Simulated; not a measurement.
**Ta$_{2}$CN: computed properties**

Method: DFT PBE, scalar-relativistic, plane waves, PAW.

Plane waves to 420 eV, a k mesh through Γ of 14×14×10 on the computed 4-atom cell and Gaussian smearing (0.10 eV); no spin polarisation.

The structure is relaxed at this level of theory with its symmetry kept. Whether it is the stable form of this composition wasn't checked.

Space group P4/mmm (No. 123). a = 3.142 Å, b = 3.142 Å, c = 4.453 Å, α = 90.00°, β = 90.00°, γ = 90.00°
```tsv
atom	site	symmetry	x	y	z
Ta	1a	4/mmm	0.0000	0.0000	0.0000
Ta	1d	4/mmm	0.5000	0.5000	0.5000
C	1b	4/mmm	0.0000	0.0000	0.5000
N	1c	4/mmm	0.5000	0.5000	0.0000
```

```
Space group                                                       : P4/mmm (No. 123)
Volume per atom                                                   : 10.99 Å³
Formation energy from the elements' standard states (uncorrected) : -0.730 eV/atom
Kohn–Sham band gap                                                : none (metal)
Density of states at the Fermi level                              : 1.62 states/eV per cell
Löwdin character within 0.5 eV of the Fermi level                 : Ta 5d 75 %, C 2p 11 %, N 2p 9 %
Bulk modulus                                                      : 327 GPa
Its pressure derivative                                           : 4.3
Bader charges (e)                                                 : Ta (1 in the cell) 1.90, Ta (1 in the cell) 1.90, C (1 in the cell) -1.98, N (1 in the cell) -1.82
```

Spin-orbit coupling is left out, which matters for the bands of heavy elements. Spin polarisation was left out, and a magnetic state may lie lower.

Cost: 9 runs of about 5.2 core-minutes in all, on Intel Xeon Platinum 8259CL (Skylake/Cascade Lake) (shared hosts).